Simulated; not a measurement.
# K3YV2O8 — O-17 NMR of the central transition

Cell: a Materials Project structure (computed, not necessarily an observed phase), ions relaxed with PBE at fixed cell.

```cif
data_K3YV2O8
_symmetry_space_group_name_H-M 'P-3m1'
_symmetry_Int_Tables_number 164
_cell_length_a 6.0214
_cell_length_b 6.0214
_cell_length_c 7.8169
_cell_angle_alpha 90.000
_cell_angle_beta 90.000
_cell_angle_gamma 120.000
loop_
_atom_site_label
_atom_site_type_symbol
_atom_site_symmetry_multiplicity
_atom_site_Wyckoff_symbol
_atom_site_fract_x
_atom_site_fract_y
_atom_site_fract_z
K1 K 2 d 0.3333 0.6667 0.7018
K3 K 1 a 0.0000 0.0000 0.0000
Y Y 1 b 0.0000 0.0000 0.5000
V V 2 d 0.3333 0.6667 0.2515
O7 O 2 d 0.3333 0.6667 0.0389
O9 O 6 i 0.1755 0.8245 0.3277
```

One atom of each set is listed.

Level of theory: DFT, PBE, plane waves and PAW, scalar-relativistic, 420 eV cutoff, Γ-centred 5×5×3 k-points, Fermi–Dirac smearing 0.02 eV.

O-17 has I = 5/2 and Q = -25.58 mb (Pyykkö 2018); at 16.4 T its Larmor frequency is ν₀ = 94.7 MHz. Only the quadrupole interaction is simulated: positions count from each site's isotropic chemical shift, and J coupling is left out, as are shift anisotropy and dipolar coupling, which fast spinning averages.

Question: What does the O-17 spectrum (fast magic-angle spinning) show for each site?

Answer: 

| site | first shell | C_Q (MHz) | η | P_Q (MHz) | δ_QIS (ppm) | breadth (kHz) |
| --- | --- | --- | --- | --- | --- | --- |
| O7 | 1 V at 1.66 Å; also 1 K at 2.64 Å | -0.175 | 0.00 | 0.175 | -0.0206 | 0.00418 |
| O9 | 1 V at 1.75 Å, 1 Y at 2.27 Å, angle 164°; also 3 K at 3.02–3.15 Å | 1.20 | 0.87 | 1.34 | -1.20 | 0.255 |

δ_QIS = −(ν_Q²/30ν₀²)[I(I+1) − 3/4](1 + η²/3) × 10⁶ ppm with ν_Q = 3|C_Q|/[2I(2I−1)]; it falls as 1/B₀² in ppm, and the breadth as 1/B₀ in kHz.

An axis of threefold or higher order runs through O7, so V_zz lies along it and η is zero.

Without spin–orbit coupling (the program notes it for Y) the gradients can shift by some per cent, and by up to a factor of two, as the program warns.

Timing: the run behind this (14 atoms in its input) took 23 s of wall time on one thread of Intel Xeon 6975P-C (Granite Rapids). The command was `dft run input.yaml --threads 1 --pin off --max-ram 2560MiB --backend cpu --events-out ev --progress --plain --runs-dir out`. The host was shared, so the time is rough. The program was a development build.
